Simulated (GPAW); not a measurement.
# InAs (F-43m) in GPAW: a series of runs, part 2 of 2

GPAW 26.7.0.

## Step 5: Relaxation of cell and atoms, RPBE+D4

File run.py:

```python
from ase.calculators.mixing import SumCalculator
from ase.filters import FrechetCellFilter
from ase.io import read, write
from ase.optimize import BFGS
from dftd4.ase import DFTD4
from gpaw import GPAW, PW

atoms = read('POSCAR')

calc = GPAW(mode=PW(600),
            xc='RPBE',
            kpts={'size': (8, 8, 8), 'gamma': True},
            occupations={'name': 'fermi-dirac', 'width': 0.05},
            nbands=18,
            convergence={'density': 1e-05, 'forces': 0.0001},
            maxiter=150,
            txt='gpaw.txt')
atoms.calc = SumCalculator([calc, DFTD4(method='rpbe')])
opt = BFGS(FrechetCellFilter(atoms), trajectory='relax.traj', logfile='-')
done = opt.run(fmax=0.05, steps=40)
calc.write('gs.gpw')
write('result.traj', atoms)
print('Converged:', done)
print('Cell:', atoms.cell.cellpar().round(4))
print('Volume:', round(atoms.get_volume(), 4))
print(atoms.get_scaled_positions().round(5))
```

File POSCAR:

```
InAs
1.0
    0.0000000000      3.0180000000      3.0180000000
    3.0180000000      0.0000000000      3.0180000000
    3.0180000000      3.0180000000      0.0000000000
In As
1 1
Direct
    0.0000000000      0.0000000000      0.0000000000
    0.7500000000      0.7500000000      0.7500000000
```

Potentials or basis: the program's PAW data sets (release 1.2.1) made for this functional, pw.

Started as:

```console
$ OMP_NUM_THREADS=1 python run.py
```

gpaw.txt:

```text
__  _  _
 | _ |_)|_||  |
 |__||  | ||/\| - 26.7.0

Input parameters:
  mode=PW(ecut=600.0),
  convergence={'density': 1e-05, 'forces': 0.0001},
  kpts=MonkhorstPack(size=(8, 8, 8), gamma=True),
  maxiter=150,
  nbands=18,
  occupations=Occupations(name='fermi-dirac', width=0.05),
  xc=XC(name='RPBE')

Diagonalizing LCAO Hamiltonian
Converting LCAO to pw mode

                     As

       In

Atoms  # Å, Bohr magnetons
|   | symbol |        x |        y |        z |    initial magnetic moments |
|---|--------|----------|----------|----------|-----------------------------|
| 0 |     In | 0.000000 | 0.000000 | 0.000000 | ( 0.0000,  0.0000,  0.0000) |
| 1 |     As | 4.527000 | 4.527000 | 4.527000 | ( 0.0000,  0.0000,  0.0000) |

Unit cell  # Å
| periodic |        x |        y |        z |  lengths |    angles |
|----------|----------|----------|----------|----------|-----------|
|      yes | 0.000000 | 3.018000 | 3.018000 | 4.268097 | 60.000000 |
|      yes | 3.018000 | 0.000000 | 3.018000 | 4.268097 | 60.000000 |
|      yes | 3.018000 | 3.018000 | 0.000000 | 4.268097 | 60.000000 |

Number of symmetries: 24
Symmetry operations  # r_c * U_cc + t_c -> r_c
|    | kind |            matrix            |
|----|------|------------------------------|
|  0 |  E   |  1, 0, 0,  0, 1, 0,  0, 0, 1 |
|  1 |  σ   |  1, 0, 0,  0, 0, 1,  0, 1, 0 |
|  2 |  σ   |  1, 0,-1,  0, 1,-1,  0, 0,-1 |
|  3 |  C3  |  1, 0,-1,  0, 0,-1,  0, 1,-1 |
[... 250 lines left out ...]
| 1 |  σ   |  1, 0, 0,  0, 0, 1,  0, 1, 0 |
| 2 |  σ   |  0, 1, 0,  1, 0, 0,  0, 0, 1 |
| 3 |  C3  |  0, 1, 0,  0, 0, 1,  1, 0, 0 |
| 4 |  C3  |  0, 0, 1,  1, 0, 0,  0, 1, 0 |
| 5 |  σ   |  0, 0, 1,  0, 1, 0,  1, 0, 0 |
[... 192 lines left out ...]
Stress tensor  # eV/Ang^3
|         x |         y |         z |
|-----------|-----------|-----------|
| -0.033603 | -0.000000 | -0.000000 |
| -0.000000 | -0.033603 | -0.000000 |
| -0.000000 | -0.000000 | -0.033603 |

Forces  # eV/Ang
|        x |        y |        z |
|----------|----------|----------|
|  0.00000 |  0.00000 |  0.00000 |  # In   0
| -0.00000 | -0.00000 | -0.00000 |  # As   1

Interpolating wave functions to new cell

                     As

       In

Atoms  # Å, Bohr magnetons
|   | symbol |        x |        y |        z |    initial magnetic moments |
|---|--------|----------|----------|----------|-----------------------------|
| 0 |     In | 0.000000 | 0.000000 | 0.000000 | ( 0.0000,  0.0000,  0.0000) |
| 1 |     As | 4.570001 | 4.570001 | 4.570001 | ( 0.0000,  0.0000,  0.0000) |

Unit cell  # Å
| periodic |        x |        y |        z |  lengths |    angles |
|----------|----------|----------|----------|----------|-----------|
|      yes | 0.000002 | 3.046666 | 3.046666 | 4.308637 | 59.999961 |
|      yes | 3.046666 | 0.000002 | 3.046666 | 4.308637 | 59.999961 |
|      yes | 3.046666 | 3.046666 | 0.000002 | 4.308637 | 59.999961 |

Number of symmetries: 6
Symmetry operations  # r_c * U_cc + t_c -> r_c
|   | kind |            matrix            |
|---|------|------------------------------|
| 0 |  E   |  1, 0, 0,  0, 1, 0,  0, 0, 1 |
| 1 |  σ   |  1, 0, 0,  0, 0, 1,  0, 1, 0 |
| 2 |  σ   |  0, 1, 0,  1, 0, 0,  0, 0, 1 |
| 3 |  C3  |  0, 1, 0,  0, 0, 1,  1, 0, 0 |
| 4 |  C3  |  0, 0, 1,  1, 0, 0,  0, 1, 0 |
| 5 |  σ   |  0, 0, 1,  0, 1, 0,  1, 0, 0 |
[... 191 lines left out ...]
Stress tensor  # eV/Ang^3
|         x |         y |         z |
|-----------|-----------|-----------|
| -0.024535 | -0.000000 | -0.000000 |
| -0.000000 | -0.024535 | -0.000000 |
| -0.000000 | -0.000000 | -0.024535 |

Forces  # eV/Ang
|        x |        y |        z |
|----------|----------|----------|
| -0.00000 | -0.00000 | -0.00000 |  # In   0
|  0.00000 |  0.00000 |  0.00000 |  # As   1

# Writing to gs.gpw (mode='')
```

stdout:

```text
Step          Energy          fmax
BFGS:    0       -8.413799        0.289644
BFGS:    1       -8.417076        0.226255
BFGS:    2       -8.422439        0.007531
Converged: True
Cell: [ 4.3086  4.3086  4.3086 60.     60.     60.    ]
Volume: 56.5593
[[0.   0.   0.  ]
 [0.75 0.75 0.75]]
```

What came out:

* Free energy: -8.4227 eV
* Relaxed volume: 28.28 Å³/atom
* Relaxed cell: a = 4.309 Å, b = 4.309 Å, c = 4.309 Å, α = 60.00°, β = 60.00°, γ = 60.00°
* Space group after relaxing (to 0.05 Å): F-43m (No. 216)
* Energy gained by relaxing: 4.3 meV/atom
* Ionic steps: 3
* Pressure after relaxing: 0.0 GPa
* Band gap on the k mesh: none (metal or under the smearing width)
* Dispersion energy per atom: -0.593 eV

Step by step:
```
step  energy change (eV)  largest force (eV/Å)  pressure (GPa)  volume (Å³)
   1              0.0000                0.0000            1.69        54.98
   2             -0.0033                0.0000            1.31        55.32
   3             -0.0086                0.0000            0.04        56.56
```

Final structure:
```
CELL_PARAMETERS angstrom
0.00000 3.04667 3.04667
3.04667 0.00000 3.04667
3.04667 3.04667 0.00000
ATOMIC_POSITIONS crystal
In 0.00000 0.00000 0.00000
As 0.75000 0.75000 0.75000
```

Caveat: the real-space grid changes only in steps as the cell moves; pairwise dispersion overbinds metals, which lowers pressure and volume; this crystal is a semiconductor, whose small gap the functional closes, so the metal is an error of the method. Zero-point motion and thermal expansion aren't in these numbers.

## Step 6: The runs side by side

| level | potentials or basis | optimizer | fmax | max steps | gap on the mesh (eV) | pressure (GPa) | relaxed volume (Å³/atom) |
| --- | --- | --- | --- | --- | --- | --- | --- |
| PBEsol+D3(BJ) | PAW data sets generated in the run's folder for this functional, pw | BFGS | 0.02 eV/Å | 60 | none | 0.0 | 27.25 |
| PBEsol+D4 | PAW data sets generated in the run's folder for this functional, pw | FIRE | 0.02 eV/Å | 100 | none | 0.1 | 27.53 |
| RPBE+D3(BJ) | the program's PAW data sets (release 1.2.1) made for this functional, pw | FIRE | 0.05 eV/Å | 100 | 0.34 | 0.2 | 25.55 |
| RPBE+D4 | the program's PAW data sets (release 1.2.1) made for this functional, pw | BFGS | 0.05 eV/Å | 40 | none | 0.0 | 28.28 |

Alike in all rows: task relaxation of cell and atoms; no spin polarisation; cell relaxed; k mesh 8 × 8 × 8; cutoff (eV) 600; smearing fermi-dirac 0.05 eV.

Caveats: the real-space grid changes only in steps as the cell moves; pairwise dispersion overbinds metals, which lowers pressure and volume (some runs); this crystal is a semiconductor, whose small gap the functional closes, so the metal is an error of the method (some runs); spin-orbit coupling is left out, which moves the levels of the heavy elements (some runs).

Absolute energies hang on the potentials; compare differences alone.
